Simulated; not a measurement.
Runs of the program on V. Symmetry: Im-3m, No. 229, cubic system. Conventional cell: a = 3.029 Å, b = 3.029 Å, c = 3.029 Å, α = 90.00°, β = 90.00°, γ = 90.00°. V (site symmetry m-3m) has 8 V at 2.62 Å as nearest neighbours.

| level | cutoff (eV) | pressure (GPa) | moment (μB) |
| --- | --- | --- | --- |
| PBE | 258 | -5.4 | 0.00 |
| LDA | 257 | -17.8 | 0.00 |
| r2SCAN | 258 | -6.7 | (b) |
| PBEsol | 257 | (a) | 0.00 |

Alike in all rows: task band structure; potentials or basis all-electron LAPW, scalar-relativistic; spin collinear, ferromagnetic start; cell as given; k mesh 12 × 12 × 12; smearing fermi-dirac 0.05 eV; basis error allowed 0.001 eV/atom.

Task: Estimate the missing entries.

Result: (a) -12.1; (b) 0.55.

Caveats: the starting moments weren't kept (some runs).

Timing: 4 timed runs behind this needed 5.5 to 13 s of wall time each, on 2 threads of Arm Neoverse V2. The hosts were shared, and the program was a development build.
